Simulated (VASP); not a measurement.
Input of a VASP 6.6.1 run:

The input INCAR:

```
SYSTEM = LuTe
PREC = Accurate ; ENCUT = 520
EDIFF = 1E-6 ; ISMEAR = -1
SIGMA = 0.05 ; LREAL = .False.
LASPH = .True. ; NELM = 100
ALGO = Normal ; ISIF = 2
LWAVE = .False. ; LCHARG = .False.
GGA = PE ; NBANDS = 22
```

The input KPOINTS:

```
regular mesh
0
Gamma
  8 8 8
  0 0 0
```

The input POSCAR:

```
LuTe
1.0
    0.0000000000      3.0389560172      3.0389560172
    3.0389560172      0.0000000000      3.0389560172
    3.0389560172      3.0389560172      0.0000000000
Lu Te
1 1
Direct
    0.0000000000      0.0000000000      0.0000000000
    0.5000000000      0.5000000000      0.5000000000
```

Potentials or basis: VASP PAW PBE potentials, release 64 (Lu, Te).

Command:

```console
$ cat potpaw_PBE.64/Lu/POTCAR potpaw_PBE.64/Te/POTCAR > POTCAR
$ mpirun -np 1 vasp_std > vasp.out
```

Task: Predict the band gap on the k mesh.

Result: None (metal or under the smearing width).

Task: What does it give for the pressure?

Result: -0.7 GPa.

The run has no spin-orbit coupling, so splittings on Lu, Te are missing.

Run time: the PBE single point behind this (2 atoms in its input) needed 23 s on one MPI rank of Intel Xeon Platinum 8259CL (Skylake/Cascade Lake). The host was shared with other jobs.
